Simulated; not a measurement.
FeO2: the effect of starting spin order

Crystal: FeO2.

```
CELL_PARAMETERS angstrom
1.49585 0.86363 4.92114
-1.49585 0.86363 4.92114
0.00000 -1.72726 4.92114
ATOMIC_POSITIONS crystal
Fe 0.50000 0.50000 0.50000
O 0.23208 0.23208 0.23208
O 0.76792 0.76792 0.76792
```

The cell comes from a database or a generator and needn't be the stable form of this composition.

Alike in all runs:

- Program: an electronic-structure code
- Task: single point
- Functional: PBE
- Potentials or basis: built-in PAW
- Cutoff: 420 eV (not typed: the program's choice for these potentials)
- k mesh: 10 × 10 × 10
- Occupations: fermi-dirac, width 0.05 eV

Problem. One run gave: energy over the lowest run 161.2 meV/atom; pressure -22.9 GPa; largest force 1.75 eV/Å; final net moment 0.00 μB; final largest site moment 0.00 μB. Which starting spin order did it use?
A. random
B. spin off
C. fm

Solution. B.

```tsv
starting spin order	spin	starting moments	energy over the lowest run (meV/atom)	pressure (GPa)	largest force (eV/Å)	final net moment (μB)	final largest site moment (μB)
spin off	no spin polarisation	-	161.2	-22.9	1.75	0.00	0.00
fm	collinear spin, ferromagnetic start	[3.0, 0.0, 0.0] μB	0.0	-19.3	1.29	2.00	1.75
random	collinear spin, program default start	-	0.0	-19.3	1.29	2.00	1.75
```

Caveats: forces of over 1 eV/Å show positions far from the minimum, so gaps and moduli don't describe the material at rest; a cell with one magnetic atom can't hold antiferromagnetic order, which such compounds often take (some runs).

Timing: 3 timed runs behind this (PBE single point; inputs of 3 atoms) took 1.1 to 7.7 s of wall time each, on 2 threads of Intel Xeon 6975P-C (Granite Rapids). Launch command: `dft run input.yaml --threads 2 --pin off --max-ram 5632MiB --backend cpu --events-out ev --progress --plain --runs-dir out`. The hosts were shared, and the program was a development build.
